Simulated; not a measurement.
## SrCo2P2: single point with PBE

The system is SrCo2P2.

```
Sr Co P
1.0
    -1.89700    1.89700    5.80500
     1.89700   -1.89700    5.80500
     1.89700    1.89700   -5.80500
Sr Co P
1 2 2
Direct
  0.00000 0.00000 0.00000
  0.25000 0.75000 0.50000
  0.75000 0.25000 0.50000
  0.64750 0.64750 0.00000
  0.35250 0.35250 0.00000
```

- Program: an electronic-structure code
- Task: single point
- Functional: PBE
- Potentials or basis: built-in PAW
- Cutoff: 420 eV (not typed: the program's choice for these potentials)
- k mesh: 7 × 7 × 7
- Occupations: fermi-dirac, width 0.05 eV
- Spin: non-collinear spin, random start
- Starting moments: [[0.0, -0.0, 0.0], [0.361, -0.899, -1.908], [0.712, 2.197, 0.02], [0.0, 0.0, -0.0], [0.0, -0.0, -0.0]] μB

* Pressure: -2.2 GPa
* Largest force: 0.581 eV/Å
* Band gap on the k mesh: none (metal or under the smearing width)
* Net moment: 0.71 μB per cell
* Absolute moment: 0.79 μB per cell

Forces in eV/Å, atoms in the order of the input:
```
Sr   0.000  0.000  0.000
Co   0.000  0.000  0.000
Co   0.000  0.000  0.000
P    0.000  0.000  0.581
P    0.000  0.000 -0.581
```

Stress tensor (GPa, compression positive):
```
-2.42  0.00  0.00
 0.00 -2.42  0.00
 0.00  0.00 -1.90
```

Levels at points of the mesh, in eV from the Fermi level:
| k point | band 50 | band 51 | band 52 | band 53 | band 54 | band 55 | band 56 | band 57 |
| --- | --- | --- | --- | --- | --- | --- | --- | --- |
| (0.00, 0.00, 0.00) | -0.73 | -0.56 | -0.53 | -0.53 | 0.17 | 0.83 | 0.87 | 2.06 |

Moments on the atoms (μB; x, y, z):
```
Sr   0.00  0.00  0.00
Co   0.14  0.16 -0.25
Co   0.14  0.16 -0.25
P    0.01  0.01 -0.01
P    0.01  0.01 -0.01
```

It took 60 s on 2 threads of Arm Neoverse V2 (shared host), peak memory 0.7 GiB.

Caveat: the starting moments weren't kept.
